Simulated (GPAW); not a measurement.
# PbSe (Clausthalite) (Fm-3m) in GPAW: notebook

One crystal, PbSe (Clausthalite), is run at these levels: vdW-DF, M06-L, BP86; tasks: equation of state, band structure.

All numbers are computed with GPAW 26.7.0; they aren't measurements. Logs are shortened: lines on timing, memory, paths and dates and some standing lists are left out, and cuts for length are marked. The log counts tension as positive stress, the text compression.

**Measured values to compare with.**

From a printed reference work, monograph, for a bulk crystal of PbSe: band gap 0.28 eV (direct) at 300 K; band gap 0.15 eV (direct) at 4.2 K.

The runs below are set against these values where they give the same quantity.

## (1) The crystal as given

The structure is cubic, space group Fm-3m (No. 225). Conventional cell: a = 6.121 Å, b = 6.121 Å, c = 6.121 Å, α = 90.00°, β = 90.00°, γ = 90.00°. Pb (site symmetry m-3m) is surrounded by 6 Se at 3.06 Å. Se (site symmetry m-3m) has 6 Pb at 3.06 Å as nearest neighbours.

## (2) Equation of state, vdW-DF

run.py

```python
from ase.eos import EquationOfState
from ase.io import Trajectory
from ase.spacegroup import crystal
from ase.units import GPa
from gpaw import GPAW, PW

# Pb 4a
# Se 4b
atoms = crystal(['Pb', 'Se'],
                basis=[[0.0, 0.0, 0.0],
                       [0.5, 0.0, 0.0]],
                spacegroup=225, setting=1,  # Fm-3m
                cellpar=[6.1213, 6.1213, 6.1213, 90.0, 90.0, 90.0],
                primitive_cell=True)

traj = Trajectory('eos.traj', 'w')
volumes, energies = [], []
for x in [0.94, 0.96, 0.98, 1.0, 1.02, 1.04, 1.06]:
    a = atoms.copy()
    a.set_cell(atoms.cell * x**(1 / 3), scale_atoms=True)
    calc = GPAW(mode=PW(600),
                xc={'name': 'vdW-DF', 'backend': 'libvdwxc'},
                kpts={'size': (6, 6, 6), 'gamma': True},
                occupations={'name': 'fermi-dirac', 'width': 0.05},
                nbands=19,
                convergence={'density': 1e-05, 'energy': 1e-05},
                maxiter=150,
                txt=f'eos-{x:.2f}.txt')
    a.calc = calc
    energies.append(a.get_potential_energy(force_consistent=True))
    volumes.append(a.get_volume())
    calc.write(f'eos-{x:.2f}.gpw')
    traj.write(a)
    print(f'{x:.2f} {volumes[-1]:10.4f} A^3 {energies[-1]:14.6f} eV', flush=True)

v0, e0, B = EquationOfState(volumes, energies, eos='birchmurnaghan').fit()
print(f'V0 = {v0:.4f} A^3, E0 = {e0:.6f} eV, B0 = {B / GPa:.2f} GPa')
```

Potentials or basis: GPAW PAW data sets (gpaw-data 1.2.1), pw.

On the command line:

```console
$ OMP_NUM_THREADS=1 python run.py
```

What it wrote:

```text
__  _  _
 | _ |_)|_||  |
 |__||  | ||/\| - 26.7.0

Input parameters:
  mode=PW(ecut=600.0),
  convergence={'density': 1e-05, 'energy': 1e-05},
  kpts=MonkhorstPack(size=(6, 6, 6), gamma=True),
  maxiter=150,
  nbands=19,
  occupations=Occupations(name='fermi-dirac', width=0.05),
  xc=XC(name='vdW-DF', backend='libvdwxc')

Diagonalizing LCAO Hamiltonian
Converting LCAO to pw mode

                Se

       Pb

Atoms  # Å, Bohr magnetons
|   | symbol |        x |        y |        z |    initial magnetic moments |
|---|--------|----------|----------|----------|-----------------------------|
| 0 |     Pb | 0.000000 | 0.000000 | 0.000000 | ( 0.0000,  0.0000,  0.0000) |
| 1 |     Se | 3.019285 | 3.019285 | 3.019285 | ( 0.0000,  0.0000,  0.0000) |

Unit cell  # Å
| periodic |        x |        y |        z |  lengths |    angles |
|----------|----------|----------|----------|----------|-----------|
|      yes | 0.000000 | 3.019285 | 3.019285 | 4.269914 | 60.000000 |
|      yes | 3.019285 | 0.000000 | 3.019285 | 4.269914 | 60.000000 |
|      yes | 3.019285 | 3.019285 | 0.000000 | 4.269914 | 60.000000 |

Number of symmetries: 48
Symmetry operations  # r_c * U_cc + t_c -> r_c
|    | kind |            matrix            |
|----|------|------------------------------|
|  0 |  σ   |  1, 0, 0,  1, 0,-1,  1,-1, 0 |
|  1 |  C2  |  1, 0, 0,  1,-1, 0,  1, 0,-1 |
|  2 |  E   |  1, 0, 0,  0, 1, 0,  0, 0, 1 |
|  3 |  σ   |  1, 0, 0,  0, 0, 1,  0, 1, 0 |
|  4 |  C4  |  1, 0,-1,  1, 0, 0,  1,-1, 0 |
|  5 |  S6  |  1, 0,-1,  1,-1, 0,  1, 0, 0 |
|  6 |  σ   |  1, 0,-1,  0, 1,-1,  0, 0,-1 |
|  7 |  C3  |  1, 0,-1,  0, 0,-1,  0, 1,-1 |
|  8 |  S6  |  1,-1, 0,  1, 0, 0,  1, 0,-1 |
|  9 |  C4  |  1,-1, 0,  1, 0,-1,  1, 0, 0 |
| 10 |  C3  |  1,-1, 0,  0,-1, 1,  0,-1, 0 |
| 11 |  σ   |  1,-1, 0,  0,-1, 0,  0,-1, 1 |
| 12 |  σ   |  0, 1, 0,  1, 0, 0,  0, 0, 1 |
| 13 |  C4  |  0, 1, 0,  0, 1,-1, -1, 1, 0 |
| 14 |  C3  |  0, 1, 0,  0, 0, 1,  1, 0, 0 |
| 15 |  S6  |  0, 1, 0, -1, 1, 0,  0, 1,-1 |
| 16 |  C2  |  0, 1,-1,  1, 0,-1,  0, 0,-1 |
| 17 |  σ   |  0, 1,-1,  0, 1, 0, -1, 1, 0 |
| 18 |  S4  |  0, 1,-1,  0, 0,-1,  1, 0,-1 |
| 19 |  C4  |  0, 1,-1, -1, 1, 0,  0, 1, 0 |
| 20 |  C3  |  0, 0, 1,  1, 0, 0,  0, 1, 0 |
| 21 |  σ   |  0, 0, 1,  0, 1, 0,  1, 0, 0 |
| 22 |  S6  |  0, 0, 1,  0,-1, 1, -1, 0, 1 |
| 23 |  C4  |  0, 0, 1, -1, 0, 1,  0,-1, 1 |
| 24 |  S4  |  0, 0,-1,  1, 0,-1,  0, 1,-1 |
| 25 |  C3  |  0, 0,-1,  0, 1,-1,  1, 0,-1 |
| 26 |  C2  |  0, 0,-1,  0,-1, 0, -1, 0, 0 |
| 27 |  S6  |  0, 0,-1, -1, 0, 0,  0,-1, 0 |
| 28 |  S4  |  0,-1, 1,  1,-1, 0,  0,-1, 0 |
| 29 |  C4  |  0,-1, 1,  0, 0, 1, -1, 0, 1 |
| 30 |  C2  |  0,-1, 1,  0,-1, 0,  1,-1, 0 |
| 31 |  σ   |  0,-1, 1, -1, 0, 1,  0, 0, 1 |
| 32 |  C3  |  0,-1, 0,  1,-1, 0,  0,-1, 1 |
| 33 |  S6  |  0,-1, 0,  0, 0,-1, -1, 0, 0 |
| 34 |  S4  |  0,-1, 0,  0,-1, 1,  1,-1, 0 |
| 35 |  C2  |  0,-1, 0, -1, 0, 0,  0, 0,-1 |
| 36 |  C2  | -1, 1, 0,  0, 1, 0,  0, 1,-1 |
| 37 |  S6  | -1, 1, 0,  0, 1,-1,  0, 1, 0 |
| 38 |  S4  | -1, 1, 0, -1, 0, 1, -1, 0, 0 |
| 39 |  C3  | -1, 1, 0, -1, 0, 0, -1, 0, 1 |
| 40 |  S6  | -1, 0, 1,  0, 0, 1,  0,-1, 1 |
| 41 |  C2  | -1, 0, 1,  0,-1, 1,  0, 0, 1 |
| 42 |  C3  | -1, 0, 1, -1, 1, 0, -1, 0, 0 |
| 43 |  S4  | -1, 0, 1, -1, 0, 0, -1, 1, 0 |
| 44 |  C2  | -1, 0, 0,  0, 0,-1,  0,-1, 0 |
| 45 |  i   | -1, 0, 0,  0,-1, 0,  0, 0,-1 |
| 46 |  σ   | -1, 0, 0, -1, 1, 0, -1, 0, 1 |
| 47 |  C2  | -1, 0, 0, -1, 0, 1, -1, 1, 0 |

BZ-sampling:
  Number of BZ points: 216
  Number of IBZ points: 16

  Monkhorst-Pack size: [6, 6, 6]
  Monkhorst-Pack shift: [0.08333333333333333, 0.08333333333333333, 0.08333333333333333]

K-points  # in reciprocal-cell coordinates
|     |                                coordinates |     weight |
|-----|--------------------------------------------|------------|
|   0 | (  0.00000000,   0.00000000,   0.00000000) | 0.00462963 |
|   1 | (  0.16666667,   0.16666667,   0.00000000) | 0.02777778 |
|   2 | (  0.16666667,   0.16666667,   0.16666667) | 0.03703704 |
|   3 | (  0.33333333,   0.16666667,   0.16666667) | 0.05555556 |
|   4 | (  0.33333333,   0.33333333,  -0.33333333) | 0.05555556 |
|   5 | (  0.33333333,   0.33333333,   0.00000000) | 0.02777778 |
|   6 | (  0.33333333,   0.33333333,   0.16666667) | 0.11111111 |
|   7 | (  0.33333333,   0.33333333,   0.33333333) | 0.03703704 |
|   8 | (  0.50000000,   0.33333333,  -0.33333333) | 0.11111111 |
|   9 | (  0.50000000,   0.33333333,  -0.16666667) | 0.05555556 |
| ... |                                            |            |
|  15 | (  0.50000000,   0.50000000,   0.50000000) | 0.01851852 |

Plane wave coefficients: 1868
Cutoff: 600.0 eV

Spin-components: 1 (collinear spins)
Bands:           19
Projectors:      11
Spin-degeneracy: 2
Datatype:        complex128

Parallelization:
  kpt:    1
  domain: 1
  band:   1

Density:
  Valence electrons: 20.0
  Components: 1
  Grid points: [25 25 25]
  Charge: 0.0  # |e|

Potential:
  Grid points: [25 25 25]

species:
  Pb:
    name:    Lead
    Z:       82.0
    valence: 14
    core:    68
    charge:  0.0  # [|e|]
    compensation charges:
      type: gauss
      rc: 0.38  # [Å]
      lmax: 2
    cutoffs:
      filter: 2.36  # [Å]
      core: 2.43  # [Å]
    projectors
    | kind |    occ | energy [eV] | rcut [Å] |
    |------|--------|-------------|----------|
    |   6s |  2.000 |     -11.901 |    1.259 |
    |   6p |  2.000 |      -3.435 |    1.275 |
    |   5d | 10.000 |     -21.184 |    1.217 |
    |    s |        |      15.310 |    1.259 |
    |    p |        |      23.776 |    1.275 |
    |    d |        |       6.028 |    1.217 |

    Using partial waves for Pb as LCAO basis

  Se:
    name:    Selenium
    Z:       34.0
    valence: 6
    core:    28
    charge:  0.0  # [|e|]
    compensation charges:
      type: gauss
      rc: 0.27  # [Å]
      lmax: 2
    cutoffs:
      filter: 1.77  # [Å]
      core: 2.67  # [Å]
    projectors
    | kind |    occ | energy [eV] | rcut [Å] |
    |------|--------|-------------|----------|
    |   4s |  2.000 |     -17.218 |    0.847 |
    |   4p |  4.000 |      -6.473 |    1.005 |
    |    s |        |       9.994 |    0.847 |
    |    p |        |      20.738 |    1.005 |
    |    d |        |       0.000 |    0.847 |

    Using partial waves for Se as LCAO basis

Reference energy: -633393.709828  # eV

eigensolver:
  PPCG
  Converge bands: occupied
  niter=2

density mixing:
  MSR1-Mixer
  Pratt-step length: 0.05
  Maximum mixing coefficient: 0.75
  Old densities: 10
  SVD Regularization: 0.005
  Good broyden scale: 1.0
  Trust region scale: 1.0
  Backstep threshold: 4.0
  History deletion threshold: 6.0
  Fourier metric: weight=20.0, sigma=0.015

occupation numbers:
  Fermi-Dirac:
    width: 0.0500  # eV

poisson solver:
  ecut: 4800.0  # eV

xc functional:
  name: vdW-DF with libvdwxc
  Mode: serial
  Semilocal: GGA_X_PBE_R+LDA_C_PW with 2 nearest neighbor stencil
  Local blocksize: 50 x 50 x 50
  PAW datasets: revPBE

convergence criteria:
- Maximum integral of absolute [dens]ity change: 1e-05 electrons / valence electron
- Maximum [total energy] change in last 3 cyles: 1e-05 eV / valence electron
- Maximum integral of absolute [eigenst]ate change: 4e-08 eV^2 / valence electron
maximum number of iterations: 150

SCF iterations
|iter     | |      energy | eigst |  dens |
|---------|-|-------------|-------|-------|
|iter:   1| | -141.147413 | -0.25 |       |
|iter:   2| | -141.080704 | -2.01 | -1.20 |
|iter:   3| | -140.868165 | -1.70 | -1.25 |
|iter:   4| | -140.871911 | -3.30 | -1.88 |
|iter:   5| | -140.873423 | -3.95 | -2.24 |
|iter:   6| | -140.873551 | -5.30 | -2.99 |
|iter:   7| | -140.873558c| -6.71 | -3.68 |
|iter:   8| | -140.873559c| -7.50c| -4.33 |
|iter:   9| | -140.873559c| -7.71c| -5.12c|

Converged in 9 steps
Energy contributions relative to reference atoms: (reference = -633393.709828)

Energy contributions:
  Kinetic:          30.953612
  Coulomb:         -29.079825
  Zero:             -0.558917
  External:          0.000000
  Xc:             -142.187911
  Entropy:          -0.001037
  Spinorbit:         0.000000
  ----------------------------
  Free energy:    -140.874078
  Extrapolated:   -140.873559

dipole moment: (-25.328639, -25.328639, -25.328639)  # |e|*Ang

Fermi level: 6.948
Eigenvalues  # (at kpt = [0.000, 0.000, 0.000])
| band index |      eig [eV] | occ [0-2] |
|------------|---------------|-----------|
|          0 |       -10.427 |     2.000 |
|        ... |               |           |
|          2 |       -10.425 |     2.000 |
|          3 |       -10.425 |     2.000 |
|          4 |       -10.425 |     2.000 |
|          5 |        -7.166 |     2.000 |
|          6 |         0.591 |     2.000 |
|          7 |         4.670 |     2.000 |
|          8 |         4.670 |     2.000 |
|          9 |         4.670 |     2.000 |
|         10 |        11.523 |     0.000 |
|         11 |        11.523 |     0.000 |
|         12 |        11.523 |     0.000 |
|         13 |        13.323 |     0.000 |
|         14 |        13.323 |     0.000 |
|         15 |        13.323 |     0.000 |
|         16 |        15.170 |     0.000 |
|         17 |        15.750 |     0.000 |
|         18 |        15.894 |     0.000 |

Gap: 0.244 eV
Transition (v -> c):
  (s=0, k=15, n=9, [0.50, 0.50, 0.50]) -> (s=0, k=15, n=10, [0.50, 0.50, 0.50])
No difference between direct/indirect transitions
# Writing to eos-0.96.gpw (mode='')
```

It took 81 s on 1 thread of Arm Neoverse V1, shared host; peak memory 0.35 GiB.

Results:

| Quantity | Value |
| --- | --- |
| Equilibrium volume | 31.79 Å³/atom (rough: see the caveat) |
| Bulk modulus | 41 GPa (rough) |

Energy against volume, from the lowest point:
```
volume (Å³/atom)  energy (meV/atom)
          26.951             120.33
          27.524              87.78
          28.097              60.92
          28.671              39.18
          29.244              22.07
          29.818               9.19
          30.391               0.00
```

Caveat: the minimum lies near or beyond the end of the volumes run; the PAW data sets were made with another functional, which shifts forces and pressure a little.

## (3) Band structure, M06-L, spin-orbit coupling, no magnetisation

run.py

```python
import numpy as np
from ase.dft.bandgap import bandgap
from ase.io import write
from ase.spacegroup import crystal
from ase.units import GPa
from gpaw import GPAW, PW
from gpaw.spinorbit import soc_eigenstates

# Pb 4a
# Se 4b
atoms = crystal(['Pb', 'Se'],
                basis=[[0.0, 0.0, 0.0],
                       [0.5, 0.0, 0.0]],
                spacegroup=225, setting=1,  # Fm-3m
                cellpar=[6.1213, 6.1213, 6.1213, 90.0, 90.0, 90.0],
                primitive_cell=True)

calc = GPAW(mode=PW(600),
            xc='M06-L',
            kpts={'size': (6, 6, 6), 'gamma': True},
            occupations={'name': 'fermi-dirac', 'width': 0.05},
            nbands=19,
            convergence={'density': 1e-05, 'energy': 1e-05},
            maxiter=150,
            txt='gpaw.txt')
atoms.calc = calc
energy = atoms.get_potential_energy()
forces = atoms.get_forces()
stress = atoms.get_stress()
calc.write('gs.gpw')
write('result.traj', atoms)
print(f'Energy: {energy:.6f} eV')
print('Forces (eV/A):')
print(forces.round(4))
print('Stress (GPa):', (stress / GPa).round(3))
print('Fermi level:', round(calc.get_fermi_level(), 4), 'eV')
print(f'Gap: {bandgap(calc)[0]:.4f} eV, direct: {bandgap(calc, direct=True)[0]:.4f} eV')

path = atoms.cell.bandpath('GXWKGLUWLK,UX', npoints=80, eps=1e-4)
bs_calc = calc.fixed_density(kpts=path, symmetry='off', nbands=31,
                             convergence={'bands': 'CBM+6.0', 'eigenstates': 1e-6}, txt='bands.txt')
bs = bs_calc.band_structure()
bs.write('bs.json')
print(f'Gap on the path: {bandgap(bs_calc)[0]:.4f} eV')

soc = soc_eigenstates(bs_calc, theta=0, phi=0, ignore_xc_potential=True)
np.savetxt('soc_bands.dat', soc.eigenvalues(), fmt='%.4f')
mesh = soc_eigenstates('gs.gpw', theta=0, phi=0, ignore_xc_potential=True)
np.savetxt('soc_mesh.dat', mesh.eigenvalues(), fmt='%.4f')
print('Fermi level with spin-orbit coupling:', round(mesh.fermi_level, 4), 'eV')
```

Potentials or basis: GPAW PAW data sets (gpaw-data 1.2.1), pw.

On the command line:

```console
$ OMP_NUM_THREADS=1 python run.py
```

Wall time 3.2 min (1 thread of Arm Neoverse V1, shared host); peak memory 0.46 GiB.

Results (log left out):

* Free energy: -19.8161 eV
* Pressure: 5.1 GPa
* Band gap on the k mesh: 0.24 eV, direct
* Band gap along the path: 0.29 eV, direct

Levels at the corners of the path, in eV from the valence-band top:
```csv
point,band 16,band 17,band 18,band 19,band 20,band 21,band 22,band 23,band 24,band 25
Γ,-2.18,-1.45,-1.45,-1.45,-1.45,3.25,3.25,6.18,6.18,6.18
X,-4.90,-3.31,-3.31,-2.75,-2.75,3.54,3.54,4.85,4.85,6.54
W,-4.26,-3.95,-3.95,-0.56,-0.56,2.18,2.18,5.03,5.03,5.10
K,-4.48,-2.66,-2.66,-2.05,-2.05,3.27,3.27,4.47,4.47,5.70
Γ,-2.18,-1.45,-1.45,-1.45,-1.45,3.25,3.25,6.18,6.18,6.18
L,-1.42,-1.19,-1.19,0.00,0.00,0.29,0.29,1.83,1.83,2.98
U,-4.48,-2.66,-2.66,-2.05,-2.05,3.27,3.27,4.47,4.47,5.70
W,-4.26,-3.95,-3.95,-0.56,-0.56,2.18,2.18,5.03,5.03,5.10
L,-1.42,-1.19,-1.19,0.00,0.00,0.29,0.29,1.83,1.83,2.98
K,-4.48,-2.66,-2.66,-2.05,-2.05,3.27,3.27,4.47,4.47,5.70
U,-4.48,-2.66,-2.66,-2.05,-2.05,3.27,3.27,4.47,4.47,5.70
X,-4.90,-3.31,-3.31,-2.75,-2.75,3.54,3.54,4.85,4.85,6.54
```

Caveat: spin-orbit coupling was added after a scalar SCF, so levels and gaps hold it while energy, forces, pressure and moments don't; this program's spin-orbit splittings come out too wide for heavy elements; the PAW data sets were made with another functional, which shifts forces and pressure a little.

(Continued in part 2 of 2.)
